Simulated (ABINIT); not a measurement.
Crystal: YbP.

```xyz
2
Lattice="0.0000 2.7757 2.7757 2.7757 0.0000 2.7757 2.7757 2.7757 0.0000" Properties=species:S:1:pos:R:3 pbc="T T T"
Yb    2.7757    2.7757    2.7757
P     0.0000    0.0000    0.0000
```

| Property | Result |
| --- | --- |
| Program | ABINIT 10.8.3 (patched build) |
| Task | relaxation of cell and atoms |
| Functional | LDA |
| Potentials or basis | JTH PAW LDA v2.0 |
| Cutoff | 544 eV |
| k mesh | 6 × 6 × 6 |
| Occupations | fermi-dirac, width 0.05 eV |
| Spin | collinear spin, ferromagnetic start |
| Starting moments | [1.0, 0.0] μB |

At the start: pressure -2.6 GPa; volume 21.39 Å³/atom.

Q: Where does the relaxation end?

A: Over 4 steps the energy falls by 5.9 meV/atom and the volume is 20.68 Å³/atom (-3.3 %); space group Fm-3m (No. 225, to 0.05 Å); moment 0.00 μB per cell.

The path:
| step | energy change (eV) | largest force (eV/Å) | pressure (GPa) | volume (Å³) |
| --- | --- | --- | --- | --- |
| 1 | 0.0000 | 0.0000 | -2.59 | 42.77 |
| 2 | -0.0048 | 0.0000 | -2.01 | 42.44 |
| 3 | -0.0118 | 0.0000 | 0.10 | 41.30 |
| 4 | -0.0118 | 0.0000 | 0.00 | 41.35 |

Final structure:
```
CELL_PARAMETERS angstrom
0.00000 2.74468 2.74468
2.74468 0.00000 2.74468
2.74468 2.74468 0.00000
ATOMIC_POSITIONS crystal
Yb 0.50000 0.50000 0.50000
P 0.00000 0.00000 0.00000
```

Caveat: small starting moments can end in a higher magnetic state in this program; without U or exact exchange the f levels are misplaced, which can close gaps and shift moments and volumes.

Time and hardware: the LDA cell relaxation behind this (2 atoms in its input) took 5.9 min on one thread of Intel Xeon Platinum 8488C (Sapphire Rapids). Command: `abinit run.abi > log 2>&1`. The host was shared with other jobs.
